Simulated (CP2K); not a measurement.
# AgI under changes of volume

One of the cells (29.346 Å³/atom); the others are scaled copies at fixed shape and fractional positions:

```
CELL_PARAMETERS angstrom
4.36214 0.00000 0.00000
2.18107 3.77773 0.00000
2.18107 1.25924 3.56167
ATOMIC_POSITIONS crystal
I 0.50000 0.50000 0.50000
Ag 0.00000 0.00000 0.00000
```

Measurements of this composition are mostly on another form, of space group No. 229.

| Quantity | Value |
| --- | --- |
| Program | CP2K 2026.2 |
| Functional | PBEsol |
| Potentials or basis | POTENTIAL_UZH I GTH-PBE-q7, Ag GTH-PBE-q11; TZVP-MOLOPT-PBE-GTH basis |
| Density cutoff | 6123 eV |
| k mesh | 8 × 8 × 8 |
| Occupations | fermi-dirac, width 0.05 eV |
| Spin | no spin polarisation |

```csv
volume (Å³/atom),energy over the lowest point (meV/atom),pressure (GPa),gap on the mesh (eV)
27.586,0.00,-0.3,0.38
28.173,?,?,?
28.759,8.25,-1.9,0.50
29.346,16.48,-2.6,0.55
29.933,26.98,-3.1,0.60
30.520,39.43,-3.6,0.65
31.107,53.58,-4.1,0.70
```

**Question.** What does the run at 28.173 Å³/atom give?

**Answer.** Energy over the lowest point 2.63 meV/atom; pressure -1.2 GPa; gap on the mesh 0.44 eV.

Worked out: A Birch-Murnaghan fit of order 3 (a polynomial in V^(-2/3)) to the other rows has its minimum at 27.42 Å³/atom, just outside them, with B0 = V·E''(V) = 46 GPa and B' = 5.5. It gives 2.63 meV/atom at 28.173 Å³/atom, against the run's 2.63, and -dE/dV = -1.1 GPa, against -1.2. A straight line through the other rows of the gap, of slope 2.64 eV per unit of ln V, gives 0.44 eV, against the run's 0.44.

Energies are extrapolated to zero smearing.

Caveats: the potentials were made for another functional, which shifts forces and pressure; spin-orbit coupling is left out, which moves the levels of the heavy elements; the basis of atomic orbitals isn't converged, which shifts pressures, moduli and gaps.

A mesh can miss the band edges.

Cost: 7 timed runs behind this (PBEsol single point; inputs of 2 atoms) took 43 to 48 s of wall time each (median 45 s), on one thread of Arm Neoverse V1. Launch command: `OMP_NUM_THREADS=1 cp2k.psmp -i agi_eos.inp -o agi_eos.out`. The hosts were shared with other jobs.
